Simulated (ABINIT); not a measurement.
Crystal: ScS.

```
Sc S
1.0
     0.00000    2.58300    2.58300
     2.58300    0.00000    2.58300
     2.58300    2.58300    0.00000
Sc S
1 1
Cartesian
  2.5830 2.5830 2.5830
  0.0000 0.0000 0.0000
```

Base run:

| Property | Result |
| --- | --- |
| Program | ABINIT 10.8.3 (patched build) |
| Functional | BP86 |
| Potentials or basis | JTH PAW PBE v2.0 |
| Cutoff | 544 eV |
| k mesh | 9 × 9 × 9 |
| Occupations | fermi-dirac, width 0.05 eV |
| Spin | no spin polarisation |

Its results: band gap on the k mesh none (metal or under the smearing width); pressure 3.7 GPa.

Q: After a change of settings the same cell gave: band gap on the k mesh none (metal or under the smearing width); pressure 3.0 GPa. Which change was it?
A. functional from BP86 to PBEsol; k mesh from 9 × 9 × 9 to 5 × 5 × 5
B. functional from BP86 to AM05
C. functional from BP86 to PBE
D. functional from BP86 to PBEsol; potentials or basis from JTH PAW PBE v2.0 to PseudoDojo NC SR PBEsol v0.4.1 standard; cutoff from 544 eV to 1061 eV

A: C.

Caveats: the PAW data sets were made with another functional, which shifts forces and pressure a little (some runs).

Run times: 10 timed runs behind this (inputs of 2 atoms) needed 13 s to 2.7 min of wall time each (median 73 s), on one thread of Arm Neoverse V1 or Arm Neoverse V2. Of these: PBEsol single point, 13 s; PBEsol band structure, 2.5 min. The times give a sense of scale, and aren't a controlled comparison. The hosts were shared with other jobs, which can slow a run.
